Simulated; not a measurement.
**Does relaxation matter for the field gradients of Ba₃V₂O₈?**

Start: an entry of the Crystallography Open Database (COD), atoms as given.

```cif
data_Ba3V2O8
_symmetry_space_group_name_H-M 'R-3m:H'
_symmetry_Int_Tables_number 166
_cell_length_a 5.7624
_cell_length_b 5.7624
_cell_length_c 21.2874
_cell_angle_alpha 90.000
_cell_angle_beta 90.000
_cell_angle_gamma 120.000
loop_
_atom_site_label
_atom_site_type_symbol
_atom_site_symmetry_multiplicity
_atom_site_Wyckoff_symbol
_atom_site_fract_x
_atom_site_fract_y
_atom_site_fract_z
Ba1 Ba 3 a 0.0000 0.0000 0.0000
Ba2 Ba 6 c 0.0000 0.0000 0.7947
V V 6 c 0.0000 0.0000 0.5924
O6 O 6 c 0.0000 0.0000 0.6722
O8 O 18 h 0.1610 0.3221 0.5655
```

One atom of each set is listed; the run and its k-mesh use a cell of 13 atoms with edges of 7.84, 7.84, 7.84 Å.

Method: Kohn–Sham DFT, PBE, plane waves and PAW, scalar-relativistic, 420 eV cutoff, Γ-centred 5×5×5 k-points, Fermi–Dirac smearing 0.02 eV.

The largest force at the start is 0.65 eV/Å. Relaxing the ions at fixed cell moves them by 0.019 Å at most (atom 7, O) and 0.013 Å rms. End positions:

Ba1 (0.0000, 0.0000, 0.0000)
Ba2 (0.0000, 0.0000, 0.7948)
V (0.0000, 0.0000, 0.5929)
O6 (0.0000, 0.0000, 0.6731)
O8 (0.1624, 0.3247, 0.5655)

```json
{"site": "Ba1", "moved (Å)": "0.000", "first shell before": "6 O at 2.76 Å", "first shell after": "6 O at 2.75 Å", "V_zz before (10²¹ V/m²)": "-19.72", "η before": "0.00"}
{"site": "Ba2", "moved (Å)": "0.001", "first shell before": "10 O at 2.61–2.94 Å", "first shell after": "10 O at 2.59–2.94 Å", "V_zz before (10²¹ V/m²)": "-9.87", "η before": "0.00"}
{"site": "V", "moved (Å)": "0.011", "first shell before": "4 O at 1.70–1.71 Å", "first shell after": "4 O at 1.71–1.72 Å", "V_zz before (10²¹ V/m²)": "-0.63", "η before": "0.00"}
{"site": "O6", "moved (Å)": "0.019", "first shell before": "1 V at 1.70 Å", "first shell after": "1 V at 1.71 Å", "V_zz before (10²¹ V/m²)": "0.56", "η before": "0.00"}
{"site": "O8", "moved (Å)": "0.013", "first shell before": "1 V at 1.71 Å", "first shell after": "1 V at 1.72 Å", "V_zz before (10²¹ V/m²)": "-1.63", "η before": "0.01"}
```

**Question.** How do the gradients change?

**Answer.** 

```
site  V_zz after  η after  change of V_zz
 Ba1       -20.5     0.00           -0.82
 Ba2      -10.45     0.00           -0.58
   V       -0.92     0.00           -0.29
  O6        0.56     0.00            0.00
  O8       -1.73     0.15           -0.10
```

The largest change of V_zz is on Ba1, from -19.72 to -20.5. In per cent, |V_zz| changes by +4 to +6 on Ba, +47 on V, 0 to +7 on O (all sites that start above 0.5).

Without spin–orbit coupling (the program notes it for Ba) the gradients can shift by some per cent, and by up to a factor of two, as the program warns.
Before: At this cell the principal stresses reach 5 GPa in size with PBE, which can matter for small gradients.

Of two timed runs behind this (inputs of 13 atoms), the shorter took 16 s of wall time and the longer 57 s, on one thread of Intel Xeon 6975P-C (Granite Rapids). Launch command: `dft run input.yaml --threads 1 --pin off --max-ram 2560MiB --backend cpu --events-out ev --progress --plain --runs-dir out`. The hosts were shared, and the program was a development build.
